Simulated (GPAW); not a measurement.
A run of GPAW 26.7.0:

Contents of run.py:

```python
from ase import Atoms
from ase.dft.bandgap import bandgap
from ase.io import write
from ase.units import GPa
from gpaw import GPAW, PW, setup_paths

setup_paths.insert(0, '.')

atoms = Atoms(['In', 'In', 'P', 'P'],
              cell=[[4.1681106533, 0.0, 0.0],
                    [-2.0840553266, 3.6096897115, 0.0],
                    [0.0, 0.0, 6.83999007]],
              scaled_positions=[[0.3333333333, 0.6666666667, 0.00019625],
                                [0.6666666667, 0.3333333333, 0.50019625],
                                [0.3333333333, 0.6666666667, 0.37480475],
                                [0.6666666667, 0.3333333333, 0.87480475]],
              pbc=True)

calc = GPAW(mode=PW(450),
            xc='PBEsol',
            kpts={'size': (6, 6, 3), 'gamma': True},
            occupations={'name': 'fermi-dirac', 'width': 0.05},
            nbands=31,
            maxiter=120,
            txt='gpaw.txt')
atoms.calc = calc
energy = atoms.get_potential_energy()
forces = atoms.get_forces()
stress = atoms.get_stress()
calc.write('gs.gpw')
write('result.traj', atoms)
print(f'Energy: {energy:.6f} eV')
print('Forces (eV/A):')
print(forces.round(4))
print('Stress (GPa):', (stress / GPa).round(3))
print('Fermi level:', round(calc.get_fermi_level(), 4), 'eV')
print(f'Gap: {bandgap(calc)[0]:.4f} eV, direct: {bandgap(calc, direct=True)[0]:.4f} eV')
```

Potentials or basis: PAW data sets generated in the run's folder for this functional, pw.

Launch:

```sh
$ gpaw-setup -f PBEsol In P
$ OMP_NUM_THREADS=1 python run.py
```

Hardware: 1 thread of Arm Neoverse V2, on a shared host.

How long does it take, and how much memory?

It took 26 s on 1 thread of Arm Neoverse V2, on a shared host, peak memory 0.17 GiB. Counts: scf iterations 9, plane waves 2253, bands 31, k points 17.
